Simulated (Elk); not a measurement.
# Calculation log, RbCl (Pm-3m) (band masses on short lines)

Computed with LDA, all-electron APW+lo in Elk 11.2.3 with local patches, scalar-relativistic; not a measurement.

The folder already holds the converged ground state and the states on this k mesh.

The species files are Elk's own with the sphere radii set to Rb 2.6, Cl 2.2 bohr, and with local orbitals added for empty shells (Rb d, Cl d). The input shows the first of 8 lines; each takes a call.

Command line:

```sh
OMP_NUM_THREADS=1 elk
```

elk.in:

```
tasks
  20

xctype
  3

rgkmax
  7.5

gmaxvr
  14.0

lmaxapw
  9

lmaxo
  7

lmaxi
  2

nrmtscf
  1.5

lradstp
  4

nempty
  18

epspot
  1e-06

epsengy
  0.0001

maxscl
  150

swidth
  0.001

lorbcnd
  .true.

nxlo
  3

sppath
  './'

avec
  7.06757570610 0.00000000000 0.00000000000
  0.00000000000 7.06757570610 0.00000000000
  0.00000000000 0.00000000000 7.06757570610

atoms
  2
  'Rb.in'
  1
  0.000000000000 0.000000000000 0.000000000000   0.000 0.000 0.000
  'Cl.in'
  1
  0.500000000000 0.500000000000 0.500000000000   0.000 0.000 0.000

ngridk
  12 12 12

plot1d
  2 9
  -0.0238095795 0.0000000000 0.0000000000
  0.0238095795 0.0000000000 0.0000000000
```

Output:

```
| Elk code version 11.2.3 started |

| Current task : 20 |

Info(bandstr):
 Band structure plot written to BAND.OUT

 Fermi energy is at zero in plot

 Vertex location lines written to BANDLINES.OUT

| Elk code stopped |
```

The tasks finished; they iterate nothing.

**Masses along directions**

Band masses of an insulating crystal from even polynomial fits to Kohn-Sham levels on short lines through the extrema on the k mesh (which needn't be the exact edges), negative for holes, branches counted from there; Cartesian axes as in the input.

| Quantity | Value |
| --- | --- |
| Band gap | 5.31 eV |

```csv
side,k a (r.l.u.),k b (r.l.u.),k c (r.l.u.),direction,number,level from edge (eV),band mass (mₑ)
conduction,0,0,0,100,1,0,0.332
conduction,0,0,0,110,1,0,0.332
conduction,0,0,0,111,1,0,0.332
valence,0.5,0.5,0,100,1,0,-3.48
valence,0.5,0.5,0,001,3,-0.935,-1.48
valence,0.5,0.5,0,001,2,-0.935,-1.48
valence,0.5,0.5,0,001,1,0,-0.491
valence,0.5,0.5,0,110,2,-0.935,3.68
valence,0.5,0.5,0,110,1,0,-3.48
```

Limits of these numbers: no spin-orbit coupling on heavy atoms; semilocal gaps are low, and what follows the gap (onsets, screening, light masses) shifts with it; this read-out of Elk was held against a second program or published values on a few crystals only.

Time and hardware: 10 s on 1 thread of Intel(R) Xeon(R) Platinum 8488C (Sapphire Rapids) (shared host), peak memory 0.06 GiB.
